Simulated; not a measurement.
Ge as a strained film

Method: DFT PBE, scalar-relativistic, plane waves, PAW. Run with 420 eV cutoff, 12×12×8 k-mesh, Gaussian smearing of 0.10 eV, no spin polarisation.

Starting point, cell and atoms relaxed:

```
Ge
1.0
     4.05816    0.00000    0.00000
    -2.02908    3.51447    0.00000
     0.00000    0.00000    6.69253
Ge
4
Direct
  0.66667 0.33333 0.06279
  0.33333 0.66667 0.56279
  0.66667 0.33333 0.43721
  0.33333 0.66667 0.93721
```

The a-b plane is strained alike in both directions, as on a substrate, while c and the atoms relax within the symmetry that the strain leaves. Stress is positive in compression; energies are free energies at the smearing used, per atom. Filled and empty bands just touch here, as in a zero-gap semiconductor; spin-orbit coupling, left out, could open a gap.

| strain (%) | c (Å) | σ in plane (GPa) | ΔE (meV/atom) |
| --- | --- | --- | --- |
| -4.5 | 6.7919 | 8.28 | 51.19 |
| -3.0 | 6.7539 | 5.20 | 21.94 |
| -1.5 | 6.7210 | 2.44 | 5.31 |
| +0.0 | 6.6925 | 0.00 | 0.00 |
| +1.5 | 6.6685 | -2.15 | 4.93 |
| +3.0 | 6.6477 | -4.00 | 19.00 |
| +4.5 | 6.6234 | -5.51 | 41.03 |

Get the biaxial modulus twice, from the stresses and from the energies of the innermost pair.

From stress: M = −Δσ/Δε = (2.44 − (-2.15)) / 0.030 = 153 GPa. Two in-plane directions each store σε/2, so the energy density is Mε²: M = (mean ΔE)/(V ε²) = 5.12 meV / (23.863 Å³ × 0.015²) × 0.16022 GPa Å³/meV = 153 GPa. The two agree.

How well does Mε², with M from the stresses, predict the outermost points?

46.1 meV predicted against 51.2 computed at -4.5 %; 46.1 meV predicted against 41.0 computed at +4.5 %. Compression costs more than stretching, the usual sign of bonds that stiffen as they shorten.

How does c respond, and up to what thickness can a film with 1 % or 2 % misfit stay coherent on a thick substrate?

c answers with ε_c = −0.26 ε. In an isotropic solid that ratio is 2ν/(1 − ν), so ν = r/(2 + r) = 0.12. A film of thickness h stores Mε²h per area, 15.3 mJ/m² per nm at 1 %. The Matthews–Blakeslee balance for pure edge misfit dislocations, h = b/(8πf(1 + ν)) × (ln(h/b) + 1), with b taken as the in-plane vector a = 4.06 Å, solved by iteration, gives 5.1 nm at f = 1 % and 1.8 nm at 2 %. This is an isotropic estimate in which the moduli cancel; the real Burgers vector, glide system, anisotropy and slow kinetics can shift it by a factor of a few, mostly upward.

This form isn't the element's structure at ambient conditions.

Wall time of the runs with 4 atoms in the input, where recorded: PBE single point, 9.9 s; PBE cell relaxation (6 runs), 27 to 43 s each. They ran on one thread of Intel Xeon 6975P-C (Granite Rapids). Launch command: `dft run input.yaml --threads 1 --pin off --max-ram 2560MiB --backend cpu --events-out ev --progress --plain --runs-dir out`. The times give a sense of scale, and aren't a controlled comparison. The hosts were shared with other jobs. The program was a development build.
